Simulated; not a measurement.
Band structure of ThOs₂

```
Th Os
1.0
     0.00000    3.85750    3.85750
     3.85750    0.00000    3.85750
     3.85750    3.85750    0.00000
Th Os
2 4
Direct
  0.50000 0.50000 0.50000
  0.75000 0.75000 0.75000
  0.12500 0.12500 0.12500
  0.62500 0.12500 0.12500
  0.12500 0.12500 0.62500
  0.12500 0.62500 0.12500
```

Atom numbers follow the list: Th1, Th2, Os3, Os4, Os5, Os6.

The cell is COD entry 1523003, as deposited and not checked against the literature; nothing was relaxed.

No spin–orbit coupling, which matters for the heavy atoms here.

Computed with DFT, PBE, all-electron LAPW, scalar-relativistic.

The runs use a Γ-centred 7×7×7 k mesh, Fermi–Dirac smearing of 0.03 eV, basis error target 1 meV/atom, no spin polarisation.

Points in fractions of the reciprocal vectors of this cell: Γ (0, 0, 0), X (0.5, 0, 0.5), U (0.625, 0.25, 0.625), K (0.375, 0.375, 0.75), L (0.5, 0.5, 0.5), W (0.5, 0.25, 0.75). The path joins them by straight lines in the order Γ–X–U–K–Γ–L–W–X; legs that retrace an earlier one aren't tabulated. Energies are in eV from the Fermi level.

(1) List the levels at Γ between -8 and 4 eV.

(2) List the levels at X between -8 and 4 eV.

(3) List the levels at W between -8 and 4 eV.

(4) What is the band gap?

Answers

(1) -5.76, -5.58 (×3), -3.84 (×2), -2.80 (×3), -1.58 (×2), -0.69 (×3), -0.26 (×3), -0.14 (×2), 0.51 (×3), 0.67, 1.85, 1.91 (×3), 2.27 (×3), 3.08 (×3), 3.20 (×3), 3.91 (×3).

(2) -5.91 (×2), -4.05 (×2), -3.58 (×2), -3.41 (×2), -3.04 (×2), -2.84 (×2), -2.82 (×2), -2.28 (×2), -1.74 (×2), -0.14 (×2), 0.05 (×2), 0.57 (×2), 1.89 (×2), 2.32 (×2), 2.38 (×2), 2.77 (×2), 3.25 (×2), 3.56 (×2).

(3) -5.73 (×2), -4.28 (×2), -4.03 (×2), -3.76 (×2), -3.00 (×2), -2.91 (×2), -2.31 (×2), -2.30 (×2), -0.88 (×2), -0.83 (×2), 0.39 (×2), 1.16 (×2), 1.85 (×2), 2.16 (×2), 2.69 (×2), 2.86 (×2), 3.27 (×2), 3.39 (×2), 3.46 (×2).

(4) None at this level of theory (metallic, semimetallic, or a small gap that the functional closes).

Cost: the run behind this (6 atoms in its input) took 2.6 min on 2 threads (processor not recorded). The program was a development build.
